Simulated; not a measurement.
**LuAs under changes of volume**

One of the cells (22.863 Å³/atom); the others are scaled copies at fixed shape and fractional positions:

```xyz
2
Lattice="0.0000 2.8382 2.8382 2.8382 0.0000 2.8382 2.8382 2.8382 0.0000" Properties=species:S:1:pos:R:3 pbc="T T T"
Lu    2.8382    2.8382    2.8382
As    0.0000    0.0000    0.0000
```

The cell is a database's computed one.

* Program: an electronic-structure code
* Functional: PBE
* Potentials or basis: built-in PAW
* Cutoff: 420 eV (not typed: the program's choice for these potentials)
* k mesh: 8 × 8 × 8
* Occupations: fermi-dirac, width 0.05 eV
* Spin: no spin polarisation

```csv
volume (Å³/atom),energy over the lowest point (meV/atom),pressure (GPa)
21.491,31.09,6.7
21.948,15.17,4.5
22.405,5.04,2.6
22.863,0.15,0.9
23.320,0.00,-0.7
23.777,4.14,-2.1
24.234,?,?
```

**Question.** What does the run at 24.234 Å³/atom give?

**Answer.** Energy over the lowest point 12.12 meV/atom; pressure -3.4 GPa.

Worked out: A Birch-Murnaghan fit of order 3 (a polynomial in V^(-2/3)) to the other rows has its minimum at 23.10 Å³/atom with B0 = V·E''(V) = 80 GPa and B' = 4.1. It gives 12.15 meV/atom at 24.234 Å³/atom, against the run's 12.12, and -dE/dV = -3.4 GPa, against -3.4.

Energies are extrapolated to zero smearing.

Cost: 7 timed runs behind this (PBE single point; inputs of 2 atoms) needed 1.9 to 2.5 s of wall time each (median 2.1 s), on one thread of Intel Xeon at 2.3 GHz. Launch command: `dft run input.yaml --threads 1 --pin off --max-ram 3584MiB --backend cpu --events-out ev --progress --plain --runs-dir out`. The hosts were shared, and the program was a development build.
